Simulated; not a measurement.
HF on a (001) slab of WS$_{2}$ (R3m (No. 160)), 3 planes, outer planes S (top) and S (bottom), 1 a cell of 34.5 Å², relaxed and still whole (its atoms last):

```
CELL_PARAMETERS angstrom
6.31441 0.00000 0.00000
-3.15720 5.46844 0.00000
0.00000 0.00000 21.14527
ATOMIC_POSITIONS crystal
S 0.66667 0.33333 0.37834
S 0.66667 0.83333 0.37834
S 0.16667 0.33333 0.37834
S 0.16667 0.83333 0.37834
W 0.33368 0.16626 0.45292
W 0.33374 0.66753 0.45286
W 0.83262 0.16615 0.45294
W 0.83322 0.66665 0.45296
S 0.66679 0.33335 0.52761
S 0.66625 0.83295 0.52755
S 0.16718 0.33391 0.52705
S 0.16653 0.83325 0.52761
F 0.95161 0.09837 0.66205
H 0.05863 0.21511 0.63281
```

These are results of DFT PBE+D3(BJ), scalar-relativistic, plane waves, PAW, not measurements. Cutoff 420 eV; k points 3×3×1 on the computed 14-atom cell (Γ-centred); Gaussian smearing, width 0.05 eV; no spin polarisation. A dipole correction removes the field between periodic images along c.

It binds with 0.15 eV a molecule against the clean slab and the free molecule (no zero-point or thermal terms); its shortest contact is H–S 2.35 Å. Take first-order desorption with no barrier to adsorption, no reaction on the face and an assumed prefactor of 10^13 s⁻¹.

**Question.** How long does a molecule stay at 400 K?

**Answer.** τ = ν⁻¹·exp(E/k_BT) with k_BT = 0.0345 eV: E/k_BT = 4.4, so τ ≈ 8×10^-12 s. At about one hit a site a second (10⁻⁶ mbar) the coverage is near τ × 1 s⁻¹, so a layer needs more than atmospheric pressure.

**Question.** Where does its peak lie in a desorption experiment heated at 1 K/s?

**Answer.** The peak obeys E/(k_B·T_p²) = (ν/β)·exp(−E/k_BT_p). Solving gives T_p ≈ 57 K (E/k_BT_p = 30.6). An error of 0.1 eV in E moves it by about 38 K, and larger molecules have larger prefactors, which lowers it.

**Question.** Is this physisorption or chemisorption?

**Answer.** The tightest contact, H–S 2.35 Å, is 1.73 times the sum of covalent radii, and deformation and lateral interaction add up to +0.01 eV; under 0.01 e cross the plane between them. This is physisorption.

The reference crystal is a form of WS2, which isn't its usual structure.

Wall-clock times, where recorded: PBE+D3(BJ) single point (3 runs, 2 to 14 atoms), 1.2 to 6.8 s each on 4 threads; PBE+D3(BJ) cell relaxation (3 atoms), 29 s on one thread; PBE+D3(BJ) relaxation (4 runs, 2 to 14 atoms), 19 s to 2.8 min each on 1 to 4 threads. They ran on various AMD EPYC, Arm Neoverse and Intel Xeon processors (where recorded). Launch command of the longest: `dft run input.yaml --threads 2 --pin off --max-ram 6144MiB --backend cpu --events-out ev --progress --plain --runs-dir out`. This isn't a like-for-like benchmark. Some hosts were shared, and the program was a development build.
